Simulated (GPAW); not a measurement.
Write an ASE script for GPAW 26.7.0 that does the following.

* Task: band structure
* Functional: PBEsol
* Potentials or basis: PAW data sets generated in the run's folder for this functional
* Cutoff: 600 eV
* Basis: pw
* k mesh: 6 × 6 × 3
* Occupations: fermi-dirac, width 0.05 eV
* Spin: spin-orbit coupling, no magnetisation
* Maxiter: 150
* Band path: GMKGALHA,LM,KH
* Band points: 60
* spin axis theta (degrees): 90
* spin axis phi (degrees): 0
* Soc after scf: second variation

The system is GaAs.

```
CELL_PARAMETERS angstrom
3.99359 0.00000 0.00000
-1.99680 3.45855 0.00000
0.00000 0.00000 6.58611
ATOMIC_POSITIONS crystal
As 0.66667 0.33333 0.87402
As 0.33333 0.66667 0.37402
Ga 0.66667 0.33333 0.49998
Ga 0.33333 0.66667 0.99998
```

Measurements of this composition are mostly on another form, of space group No. 216.

These files were run (other wordings do the same):

run.py

```python
import numpy as np
from ase import Atoms
from ase.dft.bandgap import bandgap
from ase.io import write
from ase.units import GPa
from gpaw import GPAW, PW, setup_paths
from gpaw.spinorbit import soc_eigenstates

setup_paths.insert(0, '.')

atoms = Atoms(['As', 'As', 'Ga', 'Ga'],
              cell=[[3.9935904432, 0.0, 0.0],
                    [-1.9967952216, 3.4585507761, 0.0],
                    [0.0, 0.0, 6.58610919]],
              scaled_positions=[[0.6666666667, 0.3333333333, 0.8740159],
                                [0.3333333333, 0.6666666667, 0.3740159],
                                [0.6666666667, 0.3333333333, 0.4999841],
                                [0.3333333333, 0.6666666667, 0.9999841]],
              pbc=True)

calc = GPAW(mode=PW(600),
            xc='PBEsol',
            kpts={'size': (6, 6, 3), 'gamma': True},
            occupations={'name': 'fermi-dirac', 'width': 0.05},
            nbands=18,
            convergence={'density': 1e-05, 'energy': 1e-05},
            maxiter=150,
            txt='gpaw.txt')
atoms.calc = calc
energy = atoms.get_potential_energy()
forces = atoms.get_forces()
stress = atoms.get_stress()
calc.write('gs.gpw')
write('result.traj', atoms)
print(f'Energy: {energy:.6f} eV')
print('Forces (eV/A):')
print(forces.round(4))
print('Stress (GPa):', (stress / GPa).round(3))
print('Fermi level:', round(calc.get_fermi_level(), 4), 'eV')
print(f'Gap: {bandgap(calc)[0]:.4f} eV, direct: {bandgap(calc, direct=True)[0]:.4f} eV')

path = atoms.cell.bandpath('GMKGALHA,LM,KH', npoints=60, eps=1e-4)
bs_calc = calc.fixed_density(kpts=path, symmetry='off', nbands=34,
                             convergence={'bands': 'CBM+6.0', 'eigenstates': 1e-6}, txt='bands.txt')
bs = bs_calc.band_structure()
bs.write('bs.json')
print(f'Gap on the path: {bandgap(bs_calc)[0]:.4f} eV')

soc = soc_eigenstates(bs_calc, theta=90, phi=0)
np.savetxt('soc_bands.dat', soc.eigenvalues(), fmt='%.4f')
mesh = soc_eigenstates('gs.gpw', theta=90, phi=0)
np.savetxt('soc_mesh.dat', mesh.eigenvalues(), fmt='%.4f')
print('Fermi level with spin-orbit coupling:', round(mesh.fermi_level, 4), 'eV')
```

Potentials or basis: PAW data sets generated in the run's folder for this functional, pw.

Launch:

```console
$ gpaw-setup -f PBEsol As Ga
$ OMP_NUM_THREADS=1 python run.py
```

It gave:

* Pressure: 0.8 GPa
* Largest force: 0.017 eV/Å
* Band gap on the k mesh: 0.34 eV, direct
* Band gap along the path: 0.34 eV, direct

Caveat: spin-orbit coupling was added after a scalar SCF, so levels and gaps hold it while energy, forces, pressure and moments don't; this program's spin-orbit splittings come out too wide for heavy elements.

Wall time 23 s on 1 thread of AMD EPYC 9R45 96-Core Processor (Zen 5) (shared host), peak memory 0.37 GiB.
